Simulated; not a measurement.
# ZrP: further runs on the relaxed cell, part 3 of 3

Aim: for ZrP, relax it again with other functionals.

DFT PBE, scalar-relativistic, plane waves, PAW. Steps at another level of theory say so in their titles or inputs.

## 4. Relaxing with LDA

Contents of input.yaml:

```yaml
crystal:
  lattice:
    - [3.7025898334, 0.0, 0.0]
    - [-1.8512949167, 3.2065368555, 0.0]
    - [0.0, 0.0, 12.586455519]
  atoms:
    - { symbol: Zr, position: [0.3333333333, 0.6666666667, 0.3841798821] }
    - { symbol: Zr, position: [0.6666666667, 0.3333333333, 0.8841798821] }
    - { symbol: Zr, position: [0.6666666667, 0.3333333333, 0.6158201179] }
    - { symbol: Zr, position: [0.3333333333, 0.6666666667, 0.1158201179] }
    - { symbol: P, position: [0.6666666667, 0.3333333333, 0.25] }
    - { symbol: P, position: [0.3333333333, 0.6666666667, 0.75] }
    - { symbol: P, position: [0.0, 0.0, 0.5] }
    - { symbol: P, position: [0.0, 0.0, 0.0] }
basis:
  ecutwfc: 420
kpoints:
  mp_grid: { grid: [12, 12, 4] }
hamiltonian:
  xc: lda
scf:
  occupations: { method: gaussian, width: 0.1 }
output:
  forces: true
  stress: true
  eigenvalues: true
relax:
  adjacent_minimum: "off"
  f_tol: 0.005
  max_steps: 50
  cell: { stress_tol: 0.05 }
```

Command:

```sh
$ dft run input.yaml --threads 2 --pin off --max-ram 5120MiB --backend cpu --events-out ev --progress --plain --runs-dir out
```

Log:

```text
Warning: RAYON_NUM_THREADS=2 ignored (pool sized by the plan → 2); use --threads N
Engine: dft, x86_64-unknown-linux-gnu
Pseudopotentials: kind: paw
Pseudopotential: Zr, paw, valence charge 12, recommended cutoff 420 eV (normal), Zr.paw
Pseudopotential: P, paw, valence charge 5, recommended cutoff 420 eV (normal), P.paw
Functional definition: SPW92
  exchange = slater_x
  correlation = pw_c
Crystal: 8 atoms, lattice volume = 149.433 Å³
Basis set: ecut = 420 eV, 2935 PW (Γ)
Bands: 42, of which v1, the nominal top of the filled ones, is band 34 counted from 1 (33 counted from 0)
Symmetry: 24 space group operations
Space group: P63/mmc (ITA 194), of the structure as read, at distance tolerance 5.3e-5 Å
k-points: 57 of 576
Non-local potential: Zr, projectors of the file, l = 0: 3, l = 1: 2, l = 2: 2, l = 3: 2
Non-local potential: P, projectors of the file, l = 0: 2, l = 1: 2, l = 2: 2
PAW form: soft (Blöchl's): semilocal exchange-correlation on the pseudo side does not see the compensation charge
PAW frozen core: Zr, regenerated for the run's functional, and the local potential with it (the file was generated under x = pbe(κ = 0.804, μ = 0.2195149727645171), c = pbe(β = 0.06672455060314922))
PAW frozen core: P, regenerated for the run's functional, and the local potential with it (the file was generated under x = pbe(κ = 0.804, μ = 0.2195149727645171), c = pbe(β = 0.06672455060314922))
PAW one-centre angular grid: Zr, 590 points (default); XC on 64 Gauss nodes
PAW one-centre angular grid: P, 110 points (default); XC on 64 Gauss nodes
Initial density: superposition of atomic densities (neutral atoms: chi_scale 0, normalization atom), corrected by the library's trained network
Initial wavefunctions: pseudopotential atomic-orbital guess
Functional: x = slater, c = lda
SCF iter   1: F=—  HF=-19225.636159 eV  |F-HF|=—  |Δ(HF+E_count)|=         —  Δρ=5.90e-3  dr2=6.71e-2  ethr=1.77e-3  ⟨swp⟩=6.7  Hψ=10559  notcnv=0
preconditioner: auto → Kerker (q_TF=auto, 2.393 Å⁻¹)  [metal: Δε(μ)=0.032 eV  Ē_g=6.393 eV  σ=0.100 eV  W_gap=0.18  n_scr=38 (ndim 8)  ℏωp=18.2 eV  f_vac=0.000  D(μ)=2.54/eV (n_scr^D=6)]
SCF iter   2: F=—  HF=-19225.625600 eV  |F-HF|=—  |Δ(HF+E_count)|=   1.06e-2  Δρ=3.16e-3  dr2=1.88e-2  ethr=9.86e-5  ⟨swp⟩=1.8  Hψ=2968  notcnv=0  defer=2
SCF iter   3: F=—  HF=-19225.622103 eV  |F-HF|=—  |Δ(HF+E_count)|=   3.50e-3  Δρ=5.99e-4  dr2=1.14e-3  ethr=2.76e-5  ⟨swp⟩=2.0  Hψ=2738  notcnv=0  defer=2
SCF iter   4: F=—  HF=-19225.621873 eV  |F-HF|=—  |Δ(HF+E_count)|=   2.30e-4  Δρ=1.59e-4  dr2=6.89e-5  ethr=1.68e-6  ⟨swp⟩=2.0  Hψ=2941  notcnv=0  defer=2
SCF iter   5: F=—  HF=-19225.621857 eV  |F-HF|=—  |Δ(HF+E_count)|=   1.63e-5  Δρ=3.53e-5  dr2=3.13e-6  ethr=1.01e-7  ⟨swp⟩=2.0  Hψ=3243  notcnv=0  defer=2
SCF iter   6: F=—  HF=-19225.621856 eV  |F-HF|=—  |Δ(HF+E_count)|=   6.27e-7  Δρ=9.30e-6  dr2=2.66e-7  ethr=4.61e-9  ⟨swp⟩=2.0  Hψ=4131  notcnv=0  defer=2
SCF iter   7: F=-19225.621856 eV  HF=-19225.621856 eV  |F-HF|=6.35e-9  |Δ(HF+E_count)|=   3.95e-8  Δρ=2.56e-6  dr2=1.66e-8  ethr=1.47e-10  ⟨swp⟩=11.7  Hψ=10407  notcnv=0
SCF 1 converged in 7 iterations: F = -19225.621856 eV  dr2 = 1.66e-8
relax step   1: F+E_penalty+E_count = -19225.62185605 eV  Δ(F+E_penalty+E_count) = +0.000e0 eV  max|allowed force component| = 6.470e-2 eV/Å  Δτ_max = 0.0000 Å  P = -6.717 GPa  Ω = 149.433 Å³  (7 SCF iters, dr2 threshold 1.00e-7 eV, accepted)
Crystal: 8 atoms, lattice volume = 134.561 Å³
Basis set: ecut = 420 eV, 2579 PW (Γ)
Initial density: handed on by an earlier stage of this run
Initial wavefunctions: those handed on with the density
iter 1 solved again at ethr=3.70e-5 eV; its pass at ethr=3.10e-3 eV (dr2=2.51e-2 eV) is discarded
SCF iter   1: F=—  HF=-19225.531393 eV  |F-HF|=—  |Δ(HF+E_count)|=         —  Δρ=3.72e-3  dr2=2.42e-2  ethr=3.70e-5  ⟨swp⟩=1.9  Hψ=12955  notcnv=0
preconditioner: auto → Kerker (q_TF=auto, 2.435 Å⁻¹)  [metal: Δε(μ)=0.042 eV  Ē_g=6.830 eV  σ=0.100 eV  W_gap=0.23  n_scr=38 (ndim 8)  ℏωp=19.2 eV  f_vac=0.000  D(μ)=1.99/eV (n_scr^D=6)]
SCF iter   2: F=—  HF=-19225.524640 eV  |F-HF|=—  |Δ(HF+E_count)|=   6.75e-3  Δρ=2.34e-3  dr2=1.03e-2  ethr=3.56e-5  ⟨swp⟩=1.0  Hψ=2394  notcnv=0
SCF iter   3: F=—  HF=-19225.520720 eV  |F-HF|=—  |Δ(HF+E_count)|=   3.92e-3  Δρ=4.59e-4  dr2=3.84e-4  ethr=1.51e-5  ⟨swp⟩=2.0  Hψ=3329  notcnv=0
SCF iter   4: F=—  HF=-19225.520655 eV  |F-HF|=—  |Δ(HF+E_count)|=   6.44e-5  Δρ=1.23e-4  dr2=3.07e-5  ethr=5.65e-7  ⟨swp⟩=2.1  Hψ=3259  notcnv=0
SCF iter   5: F=—  HF=-19225.520652 eV  |F-HF|=—  |Δ(HF+E_count)|=   3.20e-6  Δρ=3.00e-5  dr2=3.29e-6  ethr=4.51e-8  ⟨swp⟩=2.2  Hψ=3238  notcnv=0
SCF iter   6: F=-19225.520651 eV  HF=-19225.520652 eV  |F-HF|=1.13e-7  |Δ(HF+E_count)|=   5.99e-7  Δρ=6.58e-6  dr2=1.58e-7  ethr=1.18e-9  ⟨swp⟩=7.3  Hψ=9484  notcnv=0
SCF 2 converged in 6 iterations: F = -19225.520651 eV  dr2 = 1.58e-7
relax step   2: F+E_penalty+E_count = -19225.52065139 eV  Δ(F+E_penalty+E_count) = +1.012e-1 eV  max|allowed force component| = 5.762e-1 eV/Å  Δτ_max = 0.0256 Å  P = +9.806 GPa  Ω = 134.561 Å³  energy of the carried Pulay correction = +3.785e-3 eV  (6 SCF iters, dr2 threshold 8.00e-7 eV, rejected (line search))
Crystal: 8 atoms, lattice volume = 142.900 Å³
Basis set: ecut = 420 eV, 2777 PW (Γ)
iter 1 solved again at ethr=4.67e-5 eV; its pass at ethr=3.10e-3 eV (dr2=3.18e-2 eV) is discarded
SCF iter   1: F=—  HF=-19225.783725 eV  |F-HF|=—  |Δ(HF+E_count)|=         —  Δρ=3.12e-3  dr2=3.07e-2  ethr=4.67e-5  ⟨swp⟩=1.4  Hψ=12450  notcnv=0
preconditioner: auto → Kerker (q_TF=auto, 2.411 Å⁻¹)  [metal: Δε(μ)=0.011 eV  Ē_g=6.612 eV  σ=0.100 eV  W_gap=0.06  n_scr=38 (ndim 8)  ℏωp=18.6 eV  f_vac=0.000  D(μ)=2.29/eV (n_scr^D=6)]
SCF iter   2: F=—  HF=-19225.778009 eV  |F-HF|=—  |Δ(HF+E_count)|=   5.72e-3  Δρ=1.88e-3  dr2=1.14e-2  ethr=4.51e-5  ⟨swp⟩=1.3  Hψ=2427  notcnv=0
SCF iter   3: F=—  HF=-19225.774760 eV  |F-HF|=—  |Δ(HF+E_count)|=   3.25e-3  Δρ=3.67e-4  dr2=3.56e-4  ethr=1.67e-5  ⟨swp⟩=2.0  Hψ=3175  notcnv=0
SCF iter   4: F=—  HF=-19225.774682 eV  |F-HF|=—  |Δ(HF+E_count)|=   7.86e-5  Δρ=9.60e-5  dr2=1.13e-5  ethr=5.24e-7  ⟨swp⟩=2.0  Hψ=3335  notcnv=0
SCF iter   5: F=—  HF=-19225.774678 eV  |F-HF|=—  |Δ(HF+E_count)|=   3.50e-6  Δρ=1.95e-5  dr2=4.43e-7  ethr=1.66e-8  ⟨swp⟩=2.5  Hψ=3889  notcnv=0
SCF iter   6: F=—  HF=-19225.774680 eV  |F-HF|=—  |Δ(HF+E_count)|=   1.56e-6  Δρ=3.06e-6  dr2=1.74e-8  ethr=6.51e-10  ⟨swp⟩=2.0  Hψ=3849  notcnv=0
SCF iter   7: F=—  HF=-19225.774680 eV  |F-HF|=—  |Δ(HF+E_count)|=   2.15e-9  Δρ=8.42e-7  dr2=2.54e-9  ethr=2.56e-11  ⟨swp⟩=2.0  Hψ=3457  notcnv=0
SCF iter   8: F=—  HF=-19225.774680 eV  |F-HF|=—  |Δ(HF+E_count)|=  5.13e-10  Δρ=2.33e-7  dr2=2.29e-10  ethr=3.74e-12  ⟨swp⟩=2.0  Hψ=3131  notcnv=0
SCF iter   9: F=-19225.774680 eV  HF=-19225.774680 eV  |F-HF|=1.09e-11  |Δ(HF+E_count)|=  4.00e-11  Δρ=5.23e-8  dr2=1.08e-11  ethr=1.00e-12  ⟨swp⟩=6.3  Hψ=8748  notcnv=0
SCF 3 converged in 9 iterations: F = -19225.774680 eV  dr2 = 1.08e-11
relax step   3: F+E_penalty+E_count = -19225.77467985 eV  Δ(F+E_penalty+E_count) = -1.528e-1 eV  max|allowed force component| = 3.146e-2 eV/Å  Δτ_max = 0.0019 Å  P = -0.606 GPa  Ω = 142.900 Å³  energy of the carried Pulay correction = +1.615e-3 eV  (9 SCF iters, accepted)
Crystal: 8 atoms, lattice volume = 142.301 Å³
Basis set: ecut = 420 eV, 2741 PW (Γ)
iter 1 solved again at ethr=1.90e-6 eV; its pass at ethr=3.10e-3 eV (dr2=1.29e-3 eV) is discarded
SCF iter   1: F=—  HF=-19225.775781 eV  |F-HF|=—  |Δ(HF+E_count)|=         —  Δρ=8.09e-4  dr2=1.28e-3  ethr=1.90e-6  ⟨swp⟩=2.6  Hψ=13834  notcnv=0
preconditioner: auto → Kerker (q_TF=auto, 2.412 Å⁻¹)  [metal: Δε(μ)=0.026 eV  Ē_g=6.626 eV  σ=0.100 eV  W_gap=0.15  n_scr=38 (ndim 8)  ℏωp=18.7 eV  f_vac=0.000  D(μ)=2.32/eV (n_scr^D=6)]
SCF iter   2: F=—  HF=-19225.775467 eV  |F-HF|=—  |Δ(HF+E_count)|=   3.14e-4  Δρ=4.83e-4  dr2=5.18e-4  ethr=1.89e-6  ⟨swp⟩=1.1  Hψ=2398  notcnv=0
SCF iter   3: F=—  HF=-19225.775261 eV  |F-HF|=—  |Δ(HF+E_count)|=   2.07e-4  Δρ=7.04e-5  dr2=9.74e-6  ethr=7.62e-7  ⟨swp⟩=2.0  Hψ=3458  notcnv=0
SCF iter   4: F=—  HF=-19225.775258 eV  |F-HF|=—  |Δ(HF+E_count)|=   2.24e-6  Δρ=1.73e-5  dr2=8.28e-7  ethr=1.43e-8  ⟨swp⟩=2.0  Hψ=3183  notcnv=0
SCF iter   5: F=-19225.775258 eV  HF=-19225.775258 eV  |F-HF|=5.53e-8  |Δ(HF+E_count)|=   1.44e-7  Δρ=4.57e-6  dr2=8.15e-8  ethr=1.18e-9  ⟨swp⟩=7.1  Hψ=9238  notcnv=0
SCF 4 converged in 5 iterations: F = -19225.775258 eV  dr2 = 8.15e-8
relax step   4: F+E_penalty+E_count = -19225.77525816 eV  Δ(F+E_penalty+E_count) = -5.783e-4 eV  max|allowed force component| = 8.982e-3 eV/Å  Δτ_max = 0.0008 Å  P = +0.173 GPa  Ω = 142.301 Å³  energy of the carried Pulay correction = +1.767e-3 eV  (5 SCF iters, dr2 threshold 8.00e-7 eV, accepted)
Crystal: 8 atoms, lattice volume = 142.380 Å³
Basis set: ecut = 420 eV, 2753 PW (Γ)
iter 1 solved again at ethr=5.17e-7 eV; its pass at ethr=3.10e-3 eV (dr2=3.51e-4 eV) is discarded
SCF iter   1: F=—  HF=-19225.777431 eV  |F-HF|=—  |Δ(HF+E_count)|=         —  Δρ=4.36e-4  dr2=3.75e-4  ethr=5.17e-7  ⟨swp⟩=3.3  Hψ=12618  notcnv=0
preconditioner: auto → Kerker (q_TF=auto, 2.412 Å⁻¹)  [metal: Δε(μ)=0.015 eV  Ē_g=6.624 eV  σ=0.100 eV  W_gap=0.08  n_scr=38 (ndim 8)  ℏωp=18.7 eV  f_vac=0.000  D(μ)=2.29/eV (n_scr^D=6)]
SCF iter   2: F=—  HF=-19225.777340 eV  |F-HF|=—  |Δ(HF+E_count)|=   9.11e-5  Δρ=2.56e-4  dr2=1.45e-4  ethr=5.17e-7  ⟨swp⟩=1.0  Hψ=2394  notcnv=0
SCF iter   3: F=—  HF=-19225.777279 eV  |F-HF|=—  |Δ(HF+E_count)|=   6.08e-5  Δρ=3.51e-5  dr2=3.21e-6  ethr=2.14e-7  ⟨swp⟩=2.0  Hψ=3467  notcnv=0
SCF iter   4: F=-19225.777278 eV  HF=-19225.777278 eV  |F-HF|=9.82e-8  |Δ(HF+E_count)|=   9.29e-7  Δρ=1.09e-5  dr2=1.99e-7  ethr=1.18e-9  ⟨swp⟩=8.2  Hψ=9927  notcnv=0
SCF 5 converged in 4 iterations: F = -19225.777278 eV  dr2 = 1.99e-7
relax step   5: F+E_penalty+E_count = -19225.77727808 eV  Δ(F+E_penalty+E_count) = -2.020e-3 eV  max|allowed force component| = 3.939e-3 eV/Å  Δτ_max = 0.0002 Å  P = +0.008 GPa  Ω = 142.380 Å³  energy of the carried Pulay correction = +1.747e-3 eV  (4 SCF iters, dr2 threshold 8.00e-7 eV, accepted)
Initial wavefunctions: pseudopotential atomic-orbital guess (no wavefunctions were taken with the density)
iter 1 solved again at ethr=2.08e-8 eV; its pass at ethr=3.10e-3 eV (dr2=1.42e-5 eV) is discarded
SCF iter   1: F=—  HF=-19225.775859 eV  |F-HF|=—  |Δ(HF+E_count)|=         —  Δρ=4.75e-5  dr2=4.78e-7  ethr=2.08e-8  ⟨swp⟩=4.7  Hψ=18150  notcnv=0
SCF iter   2: F=—  HF=-19225.775859 eV  |F-HF|=—  |Δ(HF+E_count)|=   1.35e-7  Δρ=2.54e-5  dr2=1.71e-7  ethr=7.02e-10  ⟨swp⟩=1.7  Hψ=2496  notcnv=0
SCF iter   3: F=—  HF=-19225.775859 eV  |F-HF|=—  |Δ(HF+E_count)|=   1.76e-7  Δρ=1.65e-6  dr2=1.15e-8  ethr=2.52e-10  ⟨swp⟩=2.3  Hψ=3451  notcnv=0
SCF iter   4: F=—  HF=-19225.775859 eV  |F-HF|=—  |Δ(HF+E_count)|=   1.96e-9  Δρ=7.16e-7  dr2=1.80e-9  ethr=1.70e-11  ⟨swp⟩=2.1  Hψ=2976  notcnv=0
SCF iter   5: F=-19225.775859 eV  HF=-19225.775859 eV  |F-HF|=0.00e0  |Δ(HF+E_count)|=  4.66e-10  Δρ=1.22e-7  dr2=1.92e-11  ethr=1.00e-12  ⟨swp⟩=6.3  Hψ=11330  notcnv=0
SCF 6 converged in 5 iterations: F = -19225.775859 eV  dr2 = 1.92e-11
relax step   6: F+E_penalty+E_count = -19225.77585889 eV  Δ(F+E_penalty+E_count) = +1.419e-3 eV  max|allowed force component| = 3.840e-3 eV/Å  Δτ_max = 0.0000 Å  P = -0.006 GPa  Ω = 142.380 Å³  stress off target by 1.34e-2 GPa  SCF on the basis re-selected at this cell (its energy is not comparable with the rows above)  (5 SCF iters)
basis re-selected at this cell: Δ(F+E_penalty+E_count) = +1.419e-3 eV, ΔP = -0.014 GPa vs the last step (what re-selecting the basis moved, of the pressure what is left beyond the Pulay correction that the steps carried, after the strain that the cell walked since its last selection, with what the two solves' SCF thresholds leave and, on support functions, any second-order correction that the steps lacked; it is no measure of the basis error at this ecutwfc). This SCF's stress stands 1.34e-2 GPa from its target on what of the cell is left free (relax.cell.stress_tol is 5.00e-2 GPa) and its largest allowed force component is 3.84e-3 eV/Å (relax.f_tol is 5.00e-3 eV/Å): within both
SCF converged after 5 iterations
Free energy (F): -19225.775859 eV
Harris-Foulkes:  -19225.775859 eV  (|F-HF|=0.00e0)
Internal energy: -19225.764412 eV  (E = F + TS)
E sigma→0 (E₀):  -19225.770136 eV
Entropy (-TS):   -0.011447 eV (-1.431 meV/atom)
Fermi energy:    13.430607 eV
--- Per-component energies (eV) ---
  E_band       = -301.227629
  E_kinetic    = 1636.011938
  E_local      = -2820.483071  (includes V_loc(G=0)·N_el)
  E_nonlocal   = 475.479179
  E_hartree    = 898.000170
  E_xc         = -898.245942
  E_vxc        = -1021.018733  (∫ρ·V_xc dr)
  E_paw        = -13557.203765  (= ΣΔE_a)
  E_vpaw       = -367.217385  (= ΣTr[D̂ρ^β])
  E_aug_tail   = 0.000103  (compensation charges beyond the density's cutoff)
  E_ewald      = -4961.274033
  E_core_change = 1.951010  (= ΣΔE_core)
  E_smearing   = -0.011447  (= −TS)
  E_closure    = 0.000000  (closes the sum)
  Σ components = -19225.775859   (vs F -19225.775859, Δ=0.00e0)
--- Forces (eV/Å), atoms counted from 1 ---
  atom   1  Zr    -0.00000000    -0.00000000    -0.00383975
  atom   2  Zr     0.00000000     0.00000000    -0.00383975
  atom   3  Zr     0.00000000     0.00000000     0.00383975
  atom   4  Zr    -0.00000000    -0.00000000     0.00383975
  atom   5  P      0.00000000    -0.00000000     0.00000000
  atom   6  P      0.00000000     0.00000000     0.00000000
  atom   7  P      0.00000000    -0.00000000    -0.00000000
  atom   8  P      0.00000000    -0.00000000     0.00000000
  max |Σ_I F_I| component: 1.16e-18 eV/Å
--- Stress (GPa, compression-positive) ---
       -0.002324       0.000000       0.000000
        0.000000      -0.002324       0.000000
        0.000000       0.000000      -0.013434
  P = ⅓ Tr σ = -0.0060 GPa (-0.060 kbar)
--- Band table (eV; the first three rows and the last of 57) ---
  k-point 0: bands = ["-35.4614", "-35.4453", "-35.4382", "-35.4221", "-13.8656", "-13.6539", "-13.6222", "-13.5162", "-13.5162", "-13.4948", "-13.4948", "-13.4881", "-13.4881", "-13.4665", "-13.4665", "-13.3995", "1.1649", "1.8763", "2.3572", "3.5115", "7.1939", "8.9032", "9.7741", "9.7741", "9.9559", "10.2818", "10.2818", "11.3231", "11.3231", "12.1864", "12.9906", "13.1102", "13.1102", "13.2132", "13.2132", "13.5257", "13.5257", "14.1771", "14.1771", "14.5562", "14.5713", "14.6285"]
  k-point 1: bands = ["-35.4599", "-35.4500", "-35.4336", "-35.4235", "-13.8487", "-13.7275", "-13.5469", "-13.5143", "-13.5143", "-13.5014", "-13.5014", "-13.4814", "-13.4814", "-13.4684", "-13.4684", "-13.4180", "1.2261", "1.6694", "2.6179", "3.3712", "7.3818", "8.4869", "9.8236", "9.8236", "10.1623", "10.1623", "10.4074", "11.5486", "11.5486", "11.8209", "12.6964", "12.6964", "13.1675", "13.1675", "13.2391", "13.5409", "13.5409", "14.0732", "14.5354", "14.5354", "14.9381", "14.9381"]
  k-point 2: bands = ["-35.4559", "-35.4559", "-35.4276", "-35.4276", "-13.8004", "-13.8004", "-13.5091", "-13.5091", "-13.5091", "-13.5091", "-13.4737", "-13.4737", "-13.4737", "-13.4737", "-13.4702", "-13.4702", "1.4032", "1.4032", "3.0270", "3.0270", "7.8656", "7.8656", "9.9648", "9.9648", "9.9648", "9.9648", "11.1394", "11.1394", "12.0590", "12.0590", "12.0590", "12.0590", "13.3299", "13.3299", "13.3299", "13.3299", "13.6376", "13.6376", "15.1302", "15.1302", "15.1302", "15.1302"]
  k-point 56: bands = ["-35.4246", "-35.4246", "-35.4092", "-35.4092", "-13.7511", "-13.7511", "-13.7331", "-13.7331", "-13.7206", "-13.7206", "-13.6462", "-13.6462", "-13.5985", "-13.5985", "-13.4509", "-13.4509", "2.9095", "2.9095", "3.5302", "3.5302", "8.4100", "8.4100", "8.8482", "8.8482", "8.9729", "8.9729", "9.9386", "9.9386", "10.0225", "10.0225", "10.4957", "10.4957", "13.8171", "13.8171", "14.3957", "14.3957", "14.7323", "14.7323", "16.1149", "16.1149", "16.2456", "16.2456"]
--- Relaxed structure (5 steps of the walk, 4 accepted, 1 SCFs on fresh bases) ---
  F+E_penalty+E_count = -19225.77585889 eV   max|allowed force component| = 3.840e-3 eV/Å   (the final SCF, on the basis selected at the relaxed cell)
  cell:  # Å, volume = 142.3796 Å³
    - [3.6397091072193617, 0.0, 0.0]
    - [-1.8198545536096808, 3.1520805492375468, 0.0]
    - [0.0, 0.0, 12.410347298820467]
  atoms:
    - { symbol: Zr, position: [0.3333333333333333, 0.6666666666666666, 0.38425665135609105] }
    - { symbol: Zr, position: [0.6666666666666666, 0.3333333333333333, 0.884256651356091] }
    - { symbol: Zr, position: [0.6666666666666666, 0.3333333333333333, 0.6157433486439089] }
    - { symbol: Zr, position: [0.3333333333333333, 0.6666666666666666, 0.11574334864390898] }
    - { symbol: P, position: [0.6666666666666666, 0.3333333333333333, 0.25] }
    - { symbol: P, position: [0.3333333333333333, 0.6666666666666666, 0.75] }
    - { symbol: P, position: [5.58723331773331e-34, -1.7752882833084098e-34, 0.5] }
    - { symbol: P, position: [4.654353780985415e-34, -3.1642362970334027e-34, -4.30701944184698e-21] }
```

It took 67 s on 2 threads of Intel Xeon Platinum 8259CL at 2.50GHz (Skylake/Cascade Lake), shared host; peak memory 0.64 GiB.

The steps of the relaxation:

```csv
step,energy from step 1 (eV/cell),largest force component (eV/Å),pressure (GPa),volume (Å³)
1,0.0000,0.0647,-6.72,149.43
2,0.1012,0.5762,9.81,134.56
3,-0.1528,0.0315,-0.61,142.90
4,-0.1534,0.0090,0.17,142.30
5,-0.1554,0.0039,0.01,142.38
6,-0.1540,0.0038,-0.01,142.38
```

Step 1 is the start. Step 6 repeats the geometry before it on a plane-wave basis chosen anew for that cell, so its energy need not be comparable with the rows above. Step 2 was tried and not accepted.

|  | before | after | change |
| --- | --- | --- | --- |
| a (Å) | 3.703 | 3.640 | -1.7 % |
| b (Å) | 3.703 | 3.640 | -1.7 % |
| c (Å) | 12.586 | 12.410 | -1.4 % |
| volume (Å³/atom) | 18.68 | 17.80 | -4.7 % |
| shortest distance (Å) | 2.587 | 2.545 | -1.6 % |
| space group (0.01 Å) | P6_3/mmc | P6_3/mmc | same |

The run keeps the 24 symmetry operations of the start, so it could not have lowered the symmetry.

## 5. Relaxed cells side by side

Lengths are those of the vectors of the cell that was run.

| functional | a (Å) | b (Å) | c (Å) | volume (Å³/atom) | against the listed cell | gap on the mesh (eV) |
| --- | --- | --- | --- | --- | --- | --- |
| PBE | 3.703 | 3.703 | 12.586 | 18.68 | -0.2 % | 0.00 |
| PBEsol | 3.662 | 3.662 | 12.485 | 18.12 | -3.2 % | 0.00 |
| PBE+D3(BJ) | 3.657 | 3.657 | 12.478 | 18.06 | -3.5 % | 0.00 |
| LDA | 3.640 | 3.640 | 12.410 | 17.80 | -4.9 % | 0.00 |

## 6. Conclusions

This closing draws on all 3 parts.

The volumes rise in the order LDA, PBE+D3(BJ), PBEsol, PBE, over 5.0 %.
